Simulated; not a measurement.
# ZnPt: the change of pressure and energy less free atoms with volume scale

Periodic Kohn-Sham DFT of a crystal at fixed atoms, scaled to volume_scale times the given cell; pressure positive in compression, energy less spherical unpolarised free atoms, largest_vzz the field gradient of largest size among the nuclei. The results are calculated, by an electronic-structure code.

The cell before it is scaled or strained (space group P4/mmm, No. 123):
```
cell vectors (Å)
   2.8640     0.0000     0.0000
   0.0000     2.8640     0.0000
   0.0000     0.0000     3.5100
atoms (fractions of the cell vectors)
Zn  0.50000  0.50000  0.50000
Pt  0.00000  0.00000  0.00000
```

Settings of every row: method all-electron LAPW; functional PBE; relativity scalar; k mesh 11x11x9; filling fermi-dirac; smearing width 0.05 eV; basis error target 0.25 meV/atom; nucleus gaussian.

Atom start moment: 0 on all atoms.

Limits: no spin-orbit coupling on heavy atoms.

| row | volume scale | V (Å³/atom) | pressure (GPa) | energy less free atoms (eV/atom) |
| --- | --- | --- | --- | --- |
| 1 | 0.9405 | 13.539 | 15.933 | -4.1173 |
| 2 | 0.98 | 14.107 | 6.483 | -4.1564 |
| 3 | 1 | 14.395 | 2.504 | -4.1644 |
| 4 | 1.02 | 14.683 | ? | ? |
| 5 | 1.06 | 15.259 | -6.886 | -4.1511 |

Question: what pressure and energy less free atoms should row 4 give?

Worked fit of pressure. Take u = (V_r/V)^(2/3) − 1 with V_r = 14.251 Å³ an atom, which is twice the finite (Eulerian) strain; such expansions in the strain, on which the Birch-Murnaghan equation of state is built, carry the rest volume and the bulk modulus. The shown rows have u = 0.03476, 0.00679, -0.00668, -0.04454. Least squares give pressure = 4.4339 + 297.15 × u + 966.22 × u² GPa; a straight line predicts inner rows, each left out in turn, worse (root mean square 0.98 against 0.026 GPa). The rows lie off it by 0.003, -0.013, 0.012, -0.002 (root mean square 0.009 GPa). The pressure vanishes at u = -0.0157, or V = 14.59 Å³ an atom, and there the bulk modulus at fixed shape and fractions is B = −V dP/dV = (2/3)(1 + u) dP/du = 175 GPa. Letting shape and atoms relax would as a rule lower it, by much in layered, chain or molecular crystals. The withheld row has u = -0.01971, so the fit gives 4.4339 + 297.15 × (-0.01971) + 966.22 × (-0.01971)² = -1.048 GPa.

The calculation gave -1.017 GPa. The fit lies 0.031 GPa (3 % of the value, 0.14 % of the column's range) below it; its largest miss of a shown row is 0.013 GPa.

Worked fit of energy less free atoms. Take u = (V_r/V)^(2/3) − 1 with V_r = 14.251 Å³ an atom, which is twice the finite (Eulerian) strain; such expansions in the strain, on which the Birch-Murnaghan equation of state is built, carry the rest volume and the bulk modulus. The shown rows have u = 0.03476, 0.00679, -0.00668, -0.04454. Least squares give energy less free atoms = −4.16128 + 0.6099 × u + 18.834 × u² eV/atom; a straight line predicts inner rows, each left out in turn, worse (root mean square 0.019 against 0.00025 eV/atom). The rows lie off it by 0.0000, -0.0001, 0.0001, 0.0000. Its lowest point lies at u = -0.0162, or V = 14.6 Å³ an atom, and the curvature there gives the bulk modulus at fixed shape and fractions, B = (4/9)(1 + u)² E″(u)/V = 178 GPa. Letting shape and atoms relax would as a rule lower it, by much in layered, chain or molecular crystals. The withheld row has u = -0.01971, so the fit gives −4.16128 + 0.6099 × (-0.01971) + 18.834 × (-0.01971)² = -4.1660 eV/atom.

The calculation gave -4.1657 eV/atom. The fit lies 0.0003 eV/atom (0.62 % of the column's range) below it; its largest miss of a shown row is 0.0001 eV/atom.

Time and hardware: 5 timed runs behind this (inputs of 2 atoms) took 42 to 74 s of wall time each (median 48 s), on one thread (processor not recorded). Launch command: `dft run input.yaml --threads 1 --pin off --max-ram 2048MiB --backend cpu --events-out ev --progress --plain --runs-dir out`. The program was a development build.
